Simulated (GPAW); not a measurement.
The system is Si2Ni.

```xyz
3
Lattice="0.0000 2.7030 2.7030 2.7030 0.0000 2.7030 2.7030 2.7030 0.0000" Properties=species:S:1:pos:R:3 pbc="T T T"
Ni    0.0000    0.0000    0.0000
Si    4.0545    4.0545    4.0545
Si    1.3515    1.3515    1.3515
```

| Item | Value |
| --- | --- |
| Program | GPAW 26.7.0 |
| Task | relaxation of cell and atoms |
| Functional | RPBE |
| Dispersion | D3(BJ) |
| Potentials or basis | the program's PAW data sets (release 1.2.1) made for this functional |
| Cutoff | 600 eV |
| Basis | pw |
| k mesh | 9 × 9 × 9 |
| Occupations | fermi-dirac, width 0.05 eV |
| Spin | collinear spin, ferromagnetic start |
| Starting moments | [1.0, 0.0, 0.0] μB |

At the start: pressure -16.8 GPa; volume 13.17 Å³/atom.

Q: Where does the relaxation end?

A: Over 5 steps the energy falls by 78.7 meV/atom and the volume is 11.81 Å³/atom (-10.3 %); space group Fm-3m (No. 225, to 0.05 Å); moment 0.00 μB per cell.

The path:
| step | energy change (eV) | largest force (eV/Å) | pressure (GPa) | volume (Å³) |
| --- | --- | --- | --- | --- |
| 1 | 0.0000 | 0.0000 | -16.76 | 39.50 |
| 2 | -0.0743 | 0.0000 | -14.33 | 38.73 |
| 3 | -0.2321 | 0.0000 | 2.87 | 34.96 |
| 4 | -0.2359 | 0.0000 | -0.46 | 35.51 |
| 5 | -0.2360 | 0.0000 | -0.01 | 35.44 |

Final structure:
```yaml
crystal:
  lattice:
    - [0.00000, 2.60697, 2.60697]
    - [2.60697, 0.00000, 2.60697]
    - [2.60697, 2.60697, 0.00000]
  atoms:
    - { symbol: Ni, position: [0.00000, 0.00000, 0.00000] }
    - { symbol: Si, position: [0.75000, 0.75000, 0.75000] }
    - { symbol: Si, position: [0.25000, 0.25000, 0.25000] }
```

Caveat: each step starts from the last one's moments, so a moment once lost doesn't come back; the stock nickel data set gives pressures a few GPa off other programs; the real-space grid changes only in steps as the cell moves; the volume moved by -10 % from the deposited cell, more than functionals usually miss; pairwise dispersion overbinds metals, which lowers pressure and volume.

Run time: the RPBE+D3(BJ) cell relaxation behind this (3 atoms in its input) took 4.2 min of wall time on one thread of Arm Neoverse V1. The host was shared with other jobs, which can slow a run.
